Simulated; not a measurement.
**A point defect in BeS**

The calculation used DFT PBE, scalar-relativistic, plane waves, PAW. (420 eV cutoff, 2×2×2 k-mesh, shifted by half a step, Gaussian smearing of 0.01 eV, collinear spin)

Host crystal, relaxed:

```
CELL_PARAMETERS angstrom
0.00000 2.43806 2.43806
2.43806 0.00000 2.43806
2.43806 2.43806 0.00000
ATOMIC_POSITIONS crystal
Be 0.00000 0.00000 0.00000
S 0.75000 0.75000 0.75000
```

Supercell of 32 atoms, rows in host cell vectors: 1 1 1; 1 1 -3; -3 1 1. Atoms relax at the host's cell, keeping the symmetry that the supercell leaves at the site. The cell is small, so energies carry finite-size errors of tenths of an eV. The host's Kohn–Sham gap is 3.15 eV. Atoms are taken from and returned to the elements' standard states. Charged cells are corrected for image charges with the computed static dielectric tensor (mean 7.3) and aligned with the host's potential at far atoms (alignment terms reach 0.46 eV; the program doubts the alignment in some charges, where it is up to 0.46 eV). No band-filling term is added, and the Fermi level counts from the host's valence band top.

Starting moments were lost in some runs.

The defect is a foreign atom on a Be site at (0.000, 0.000, 0.000) of the host cell.

| charge | E_f at the valence band top (eV) | over the neutral state (eV) | moment (μB) | largest move (Å) | atoms near the site |
| --- | --- | --- | --- | --- | --- |
| +1 | 2.91 | 0.26 | 2.00 | 0.14 | 4 S at 2.25 Å |
| 0 | 2.65 | 0.00 | 1.00 | 0.14 | 4 S at 2.25 Å |
| -1 | 3.38 | 0.74 | 0.00 | 0.14 | 4 S at 2.25 Å |

Among the charges computed the stable one is 0 at the valence band top, changing to -1 at 0.74 eV. In charge +1 the extra carrier would gain by moving to a band edge of the host, so it isn't bound in the gap. In charge +1, 0 the cell has partly filled bands: a level of the defect may be part filled, the carrier may sit in the host's bands, or levels may cross between the k points, so transitions that involve it are doubtful. Without the alignment that the program doubts, the level (+1/0) would lie at 0.03 eV, inside the gap, so these runs don't decide whether the defect changes charge there.

Task: Which element is it? Judge by the nearest distance in charge 0 and covalent radii.
A. Cu
B. N
C. Zr
D. Ba
E. Sc

Result: A. The nearest neighbour is S at 2.25 Å, and the summed covalent radii with S are 3.20 Å for Ba, 2.37 Å for Cu, 1.76 Å for N, 2.75 Å for Sc, 2.80 Å for Zr, so Cu fits best. Bonds can miss such sums by a tenth of an ångström or more.

Time and hardware: 7 of the runs behind this took 4 to 40 s of wall time each (median 25 s), on 1 to 10 threads of Arm Neoverse V1 or Intel Xeon Platinum 8259CL (Skylake/Cascade Lake), where recorded. For example: PBE single point, 4.5 s on 4 threads; PBE relaxation (3 runs), 39 to 40 s each on 4 threads. Launch command of the longest: `dft run input.yaml --threads 4 --pin off --max-ram 6144MiB --backend cpu --events-out ev --progress --plain --runs-dir out`. Each time covers all that its run computed. Some machines were shared with other jobs. The program was a development build.
